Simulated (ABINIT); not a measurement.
Crystal: PIr2.

```
CELL_PARAMETERS angstrom
0.00000 2.76750 2.76750
2.76750 0.00000 2.76750
2.76750 2.76750 0.00000
ATOMIC_POSITIONS crystal
Ir 0.75000 0.75000 0.75000
Ir 0.25000 0.25000 0.25000
P 0.00000 0.00000 0.00000
```

Program: ABINIT 10.8.3 (patched build). Alike in all runs: no spin polarisation; cell as given; cutoff (eV) 544; smearing fermi-dirac 0.05 eV.

Task: Order these runs on this cell by their pressure, lowest first.
A. level PBEsol; potentials or basis JTH PAW PBE v2.0; k mesh 6 × 6 × 6
B. level LDA; potentials or basis JTH PAW LDA v2.0; k mesh 6 × 6 × 6
C. level WC; potentials or basis JTH PAW PBE v2.0; k mesh 8 × 8 × 8
D. level revPBE; potentials or basis JTH PAW PBE v2.0; k mesh 8 × 8 × 8

Result: B (-5.0 GPa), A (0.6 GPa), C (2.4 GPa), D (10.5 GPa).

Caveats: the PAW data sets were made with another functional, which shifts forces and pressure a little (some runs).

Runs at the PBE level aren't shown here.

Wall times with 3 atoms in the input: LDA single point, 16 s; PBEsol single point, 29 s; revPBE band structure, 1.9 min; WC band structure, 2.6 min. They ran on one thread of Arm Neoverse V1. This isn't a like-for-like benchmark. The hosts were shared with other jobs, which can slow a run.
